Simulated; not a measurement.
# ZrRu: a single-point run

Aim: a sound single-point run of ZrRu. The structure is shown as the input types it.

Method: Kohn-Sham DFT, with the functional, basis and potentials that each input names (as first typed).

## (1) Starting point

The structure is cubic, space group Pm-3m (No. 221). Conventional cell: a = 3.250 Å, b = 3.250 Å, c = 3.250 Å, α = 90.00°, β = 90.00°, γ = 90.00°. Zr (site symmetry m-3m) is surrounded by 8 Ru at 2.81 Å. Ru (site symmetry m-3m) has 8 Zr at 2.81 Å as nearest neighbours.

Coordinates:

```xyz
2
Lattice="3.2500 0.0000 0.0000 0.0000 3.2500 0.0000 0.0000 0.0000 3.2500" Properties=species:S:1:pos:R:3 pbc="T T T"
Zr    1.6250    1.6250    1.6250
Ru    0.0000    0.0000    0.0000
```

## (2) Input and run

File input.yaml:

```yaml
crystal:
  lattice:
    - [3.25, 0.0, 0.0]
    - [0.0, 3.25, 0.0]
    - [0.0, 0.0, 3.25]
  atoms:
    - { symbol: Zr, position: [0.5, 0.5, 0.5] }
    - { symbol: Ru, position: [0.0, 0.0, 0.0] }
kpoints:
  mp_grid: { grid: [13, 13, 13] }
  band_path:
    path:
      - [0.0, 0.0, 0.0]
      - [0.0, 0.5, 0.0]
      - [0.5, 0.5, 0.0]
      - [0.0, 0.0, 0.0]
      - [0.5, 0.5, 0.5]
      - [0.0, 0.5, 0.0]
      - [0.5, 0.5, 0.5]
      - [0.5, 0.5, 0.0]
    npoints: 5
scf:
  occupations: { method: fermi_dirac, width: 0.08 }
  max_iter: 50
hamiltonian:
  xc: r2scan
  pseudopotentials: { kind: all_electron, lapw: { basis_error: 0.00025 } }
  hubbard: { sites: [{ species: Ru, l: d, u_eff: 40.0 }] }
output:
  forces: true
  stress: true
  eigenvalues: true
```

Run with:

```console
$ dft run input.yaml --threads 1 --pin off --max-ram 2048MiB --backend cpu --events-out ev --progress --plain --runs-dir out
```

What happens when this is run?

The program finished normally, with warnings (filled band counts differ across k points). It gives a pressure of 20 GPa, which is large; a structure far from rest gives such values too, whatever the setting.

The suspect setting: hamiltonian.hubbard.sites is [{species: Ru, l: d, u_eff: 40.0}]. The Hubbard parameter is far from any physical value.

The test: delete hamiltonian.hubbard.sites.

Run times: of two timed runs behind this (inputs of 2 atoms), the shorter took 51 s of wall time and the longer 2.9 min, on one thread of Arm Neoverse V1. The hosts were shared, and the program was a development build.
